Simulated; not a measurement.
## CaP2H2O7: a run for the field gradients

```yaml
crystal:
  lattice:
    - [3.6638, -4.0641, 0.0]
    - [3.6638, 4.0641, 0.0]
    - [-1.9029008395, 0.0, 9.5759617081]
  atoms:
    - { symbol: Ca, position: [0.0, 0.0, 0.0], spin: 2.0 }
    - { symbol: Ca, position: [0.0, 0.0, 0.5] }
    - { symbol: H, position: [0.082491661, 0.4933093675, 0.3483930453] }
    - { symbol: H, position: [0.5066906325, 0.917508339, 0.1516069547] }
    - { symbol: H, position: [0.917508339, 0.5066906325, 0.6516069547] }
    - { symbol: H, position: [0.4933093675, 0.082491661, 0.8483930453] }
    - { symbol: P, position: [0.778536067, 0.5508683906, 0.1889132394] }
    - { symbol: P, position: [0.4491316094, 0.221463933, 0.3110867606] }
    - { symbol: P, position: [0.221463933, 0.4491316094, 0.8110867606] }
    - { symbol: P, position: [0.5508683906, 0.778536067, 0.6889132394] }
    - { symbol: O, position: [0.7322547466, 0.7816516158, 0.1235721354] }
    - { symbol: O, position: [0.2183483842, 0.2677452534, 0.3764278646] }
    - { symbol: O, position: [0.2677452534, 0.2183483842, 0.8764278646] }
    - { symbol: O, position: [0.7816516158, 0.7322547466, 0.6235721354] }
    - { symbol: O, position: [0.9819484939, 0.6354406447, 0.3248714625] }
    - { symbol: O, position: [0.3645593553, 0.0180515061, 0.1751285375] }
    - { symbol: O, position: [0.0180515061, 0.3645593553, 0.6751285375] }
    - { symbol: O, position: [0.6354406447, 0.9819484939, 0.8248714625] }
    - { symbol: O, position: [0.8483886599, 0.3333560596, 0.0999271241] }
    - { symbol: O, position: [0.6666439404, 0.1516113401, 0.4000728759] }
    - { symbol: O, position: [0.1516113401, 0.6666439404, 0.9000728759] }
    - { symbol: O, position: [0.3333560596, 0.8483886599, 0.5999271241] }
    - { symbol: O, position: [0.5229369078, 0.4770630922, 0.25] }
    - { symbol: O, position: [0.4770630922, 0.5229369078, 0.75] }
kpoints:
  mp_grid: { grid: [4, 4, 3] }
scf:
  occupations: { method: fermi_dirac, width: 0.02 }
  max_iter: 80
hamiltonian:
  xc: pbe
  pseudopotentials: { kind: paw }
output:
  forces: true
  stress: true
  populations: true
  efg:
    quadrupole_moments_barn: { Ca: -0.0408, H: 0.00285783, O: -0.02558 }
    contact_densities: true
```

```sh
dft run input.yaml --threads 1 --pin off --max-ram 3072MiB --backend cpu --events-out ev --progress --plain --runs-dir out
```

Problem. What happens when this input is run?

Solution. The input was rejected before any iteration. The input holds a moment without spin polarisation. The program says:

```
Error: inconsistent input (magnetization.spin_polarized): false but per-atom `spin:`, `per_species`, `initial_magnetization`, `magnetic_field`, or `spin_locking` is set
```

Against a sound input the change was `crystal.atoms[0].spin`: not typed → 2.0; `scf.max_iter`: not typed → 80.

With the sound settings the run converges and gives V_zz (10²¹ V/m²) Ca -3.31 (η 0.96), H 2.09 (η 0.13), P -5.44 (η 0.80), O11 8.68 (η 0.39), O15 10.75 (η 0.98), O19 8.46 (η 0.04), among others; a site carries the number of its first atom in the input. These hold for the positions as typed, which a relaxation reached.
